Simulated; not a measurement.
**Sensitivity of the gradients in BAs with Mn replacing B to the input**

This input was run with an electronic-structure code:

```yaml
crystal:
  lattice:
    - [0.0, 7.1655, 7.1655]
    - [7.1655, 0.0, 7.1655]
    - [7.1655, 7.1655, 0.0]
  atoms:
    - { symbol: Mn, position: [-8.85e-07, -8.85e-07, 0.0002369254], spin: 4.0 }
    - { symbol: B, position: [-0.0003540729, -0.0003540729, 0.3366679664] }
    - { symbol: B, position: [-0.0003431561, -0.0003431561, 0.6644584851] }
    - { symbol: B, position: [-0.000351299, 0.3364597213, -0.0001375629] }
    - { symbol: B, position: [-0.0002000693, 0.3333993308, 0.3336157966] }
    - { symbol: B, position: [-0.0003490219, 0.3364471736, 0.6644667131] }
    - { symbol: B, position: [-0.0003463464, 0.6642507938, -0.0001315076] }
    - { symbol: B, position: [-0.0003485087, 0.6642352732, 0.3366765428] }
    - { symbol: B, position: [0.0004153917, 0.6665311378, 0.6667513088] }
    - { symbol: B, position: [0.3364597213, -0.000351299, -0.0001375629] }
    - { symbol: B, position: [0.3333993308, -0.0002000693, 0.3336157966] }
    - { symbol: B, position: [0.3364471736, -0.0003490219, 0.6644667131] }
    - { symbol: B, position: [0.3334012417, 0.3334012417, 1.45891e-05] }
    - { symbol: B, position: [0.3333953552, 0.3333953552, 0.3336176891] }
    - { symbol: B, position: [0.3333286944, 0.3333286944, 0.6668920946] }
    - { symbol: B, position: [0.3364522428, 0.6642429444, -0.000131555] }
    - { symbol: B, position: [0.3333259812, 0.6666738261, 0.3335458829] }
    - { symbol: B, position: [0.3333304518, 0.6666716229, 0.6668903467] }
    - { symbol: B, position: [0.6642507938, -0.0003463464, -0.0001315076] }
    - { symbol: B, position: [0.6642352732, -0.0003485087, 0.3366765428] }
    - { symbol: B, position: [0.6665311378, 0.0004153917, 0.6667513088] }
    - { symbol: B, position: [0.6642429444, 0.3364522428, -0.000131555] }
    - { symbol: B, position: [0.6666738261, 0.3333259812, 0.3335458829] }
    - { symbol: B, position: [0.6666716229, 0.3333304518, 0.6668903467] }
    - { symbol: B, position: [0.6665310511, 0.6665310511, 0.000636932] }
    - { symbol: B, position: [0.666672428, 0.666672428, 0.3335506751] }
    - { symbol: B, position: [0.666526305, 0.666526305, 0.666751255] }
    - { symbol: As, position: [0.0889538557, 0.0889538557, 0.0891588215] }
    - { symbol: As, position: [0.0832564935, 0.0832564935, 0.4169593801] }
    - { symbol: As, position: [0.0889388792, 0.0889388792, 0.7333974801] }
    - { symbol: As, position: [0.0832552961, 0.416749735, 0.0834727755] }
    - { symbol: As, position: [0.0832555999, 0.4167356257, 0.4169687417] }
    - { symbol: As, position: [0.0835977812, 0.4165431626, 0.7501444968] }
    - { symbol: As, position: [0.0889452799, 0.7331613225, 0.0891705273] }
    - { symbol: As, position: [0.0835946764, 0.7499271782, 0.4167613212] }
    - { symbol: As, position: [0.0835996356, 0.7499363247, 0.7501496039] }
    - { symbol: As, position: [0.416749735, 0.0832552961, 0.0834727755] }
    - { symbol: As, position: [0.4167356257, 0.0832555999, 0.4169687417] }
    - { symbol: As, position: [0.4165431626, 0.0835977812, 0.7501444968] }
    - { symbol: As, position: [0.4167438745, 0.4167438745, 0.0834765246] }
    - { symbol: As, position: [0.4167046506, 0.4167046506, 0.4169217964] }
    - { symbol: As, position: [0.4167092747, 0.4167092747, 0.7500919376] }
    - { symbol: As, position: [0.4165409212, 0.7499295186, 0.0838151266] }
    - { symbol: As, position: [0.4167077022, 0.7498773953, 0.4169242907] }
    - { symbol: As, position: [0.416540277, 0.7499325232, 0.7501508881] }
    - { symbol: As, position: [0.7331613225, 0.0889452799, 0.0891705273] }
    - { symbol: As, position: [0.7499271782, 0.0835946764, 0.4167613212] }
    - { symbol: As, position: [0.7499363247, 0.0835996356, 0.7501496039] }
    - { symbol: As, position: [0.7499295186, 0.4165409212, 0.0838151266] }
    - { symbol: As, position: [0.7498773953, 0.4167077022, 0.4169242907] }
    - { symbol: As, position: [0.7499325232, 0.416540277, 0.7501508881] }
    - { symbol: As, position: [0.7499339606, 0.7499339606, 0.0838194349] }
    - { symbol: As, position: [0.7499316425, 0.7499316425, 0.416764369] }
    - { symbol: As, position: [0.7499998061, 0.7499998061, 0.7502180244] }
magnetization:
  spin_polarized: true
kpoints:
  mp_grid: { grid: [2, 2, 2] }
scf:
  occupations: { method: fermi_dirac, width: 0.01 }
  mixing: { preconditioner: none }
hamiltonian:
  xc: pbesol
  pseudopotentials: { kind: paw }
output:
  forces: true
  stress: true
  populations: true
  efg:
    quadrupole_moments_barn: { Mn: 0.33, B: 0.04059, As: 0.311 }
    contact_densities: true
```

It converged. Of its output the block on the nuclei alone is shown, without the SCF iterations, energies, forces and stress (one atom of each set):

```
--- PAW observables at the nuclei: V_zz in 10²¹ V/m², potentials from the cell's mean, atoms counted from 1 ---
  atom   1  Mn V_zz =    +0.002700   η = 0.8014   by run symmetry: allowed   C_q = +0.0215 MHz
            electrostatic potential = -3031.050401 V   contact ρ = 87599.510822 e/Å³   contact ρ_s (e/Å³): all electrons -0.827045, valence +2.689170
  atom   2  B  V_zz =    +0.086373   η = 0.1356   by run symmetry: allowed   C_q = +0.0848 MHz
            electrostatic potential = -326.790961 V   contact ρ = 481.659839 e/Å³   contact ρ_s (e/Å³): all electrons +0.038594, valence +0.038372
  atom   5  B  V_zz =    -0.019392   η = 0.0020   by run symmetry: allowed   C_q = -0.0190 MHz
            electrostatic potential = -326.668903 V   contact ρ = 481.506414 e/Å³   contact ρ_s (e/Å³): all electrons -0.004906, valence -0.005411
  atom   9  B  V_zz =    +0.017794   η = 0.0048   by run symmetry: allowed   C_q = +0.0175 MHz
            electrostatic potential = -326.694267 V   contact ρ = 481.506405 e/Å³   contact ρ_s (e/Å³): all electrons +0.000943, valence -0.000860
  atom  15  B  V_zz =    -0.010755   η = 0.2601   by run symmetry: allowed   C_q = -0.0106 MHz
            electrostatic potential = -326.694538 V   contact ρ = 481.496639 e/Å³   contact ρ_s (e/Å³): all electrons +0.002277, valence +0.002219
  atom  28  As V_zz =    -9.283323   η = 0.0004   by run symmetry: allowed   C_q = -69.8101 MHz
            electrostatic potential = -4516.743943 V   contact ρ = 235039.659682 e/Å³   contact ρ_s (e/Å³): all electrons -0.641745, valence -0.574682
  atom  29  As V_zz =    -0.931239   η = 0.3067   by run symmetry: allowed   C_q = -7.0029 MHz
            electrostatic potential = -4516.322343 V   contact ρ = 235038.464381 e/Å³   contact ρ_s (e/Å³): all electrons +0.620585, valence +0.598809
  atom  33  As V_zz =    +0.601865   η = 0.2586   by run symmetry: allowed   C_q = +4.5260 MHz
            electrostatic potential = -4516.327699 V   contact ρ = 235037.151072 e/Å³   contact ρ_s (e/Å³): all electrons -0.017535, valence -0.016167
  atom  41  As V_zz =    +0.128278   η = 0.0018   by run symmetry: allowed   C_q = +0.9646 MHz
            electrostatic potential = -4516.308309 V   contact ρ = 235037.142175 e/Å³   contact ρ_s (e/Å³): all electrons +0.044585, valence +0.043604
  atom  54  As V_zz =    +0.000446   η = 0.8943   by run symmetry: allowed   C_q = +0.0034 MHz
            electrostatic potential = -4516.328862 V   contact ρ = 235037.370578 e/Å³   contact ρ_s (e/Å³): all electrons +0.092325, valence +0.088313
```

(1) Can these gradients be trusted, and how do they compare with a run on standard settings?

Results:

(1) Only as results of these settings. Against the standard input the change is `hamiltonian.xc`: pbe → pbesol; `scf.mixing.preconditioner`: not typed → none. A site carries the number of its first atom; V_zz in 10²¹ V/m².

| site | atom | V_zz standard | η standard | V_zz here | η here |
| --- | --- | --- | --- | --- | --- |
| Mn | 1 | <0.005 | – | <0.005 | – |
| B2 | 2 | 0.038 | 0.79 | 0.086 | 0.14 |
| As28 | 28 | -9.55 | 0.00 | -9.28 | 0.00 |
| As29 | 29 | 0.58 | 0.70 | -0.93 | 0.31 |
| As33 | 33 | 0.54 | 0.35 | 0.60 | 0.26 |
| As41 | 41 | 0.13 | 0.00 | 0.13 | 0.00 |

The largest change of V_zz along a kept axis is on As28, from -9.55 to -9.28. The whole tensor moves most on As29, by 0.69 along its most changed direction. In per cent, |V_zz| changes by -3 on As (all sites that start above 2). On As29 the largest principal value lies along another axis in the second run, so the two V_zz can't be compared directly. Other sites with |V_zz| of 0.02 or less aren't listed. At these positions, which the reference run relaxed to, the changed run has forces up to 0.3 eV/Å, so its atoms aren't at their own equilibrium. The gap closes in the changed run, so its gradients also hang on the k-mesh and the smearing. The absolute magnetisation of the cell goes from 0.0 to 2.3 μB. New warnings: look outside group, minimisation memory short, near symmetry operation missed by atoms.

On the reference run: The defect repeats with the cell of 54 atoms, so it feels its images: sites between two images don't show the values beside a lone defect, and zeros or small values of η there can come from the images' arrangement. The centre was started off its lattice site, so that it could distort. With a gap of 0.4 eV on this mesh, small gradients can still move by 0.1 × 10²¹ V/m² or more as the k-mesh gets denser. The start moments die out, and the run ends without spin.

Of two timed runs behind this (inputs of 54 atoms), the shorter took 4 min of wall time and the longer 6.6 min, on 4 threads of Arm Neoverse V2. Launch command: `dft run input.yaml --threads 4 --pin off --max-ram 10240MiB --backend cpu --events-out ev --progress --plain --runs-dir out`. The hosts were shared, so the times are rough. The program was a development build.
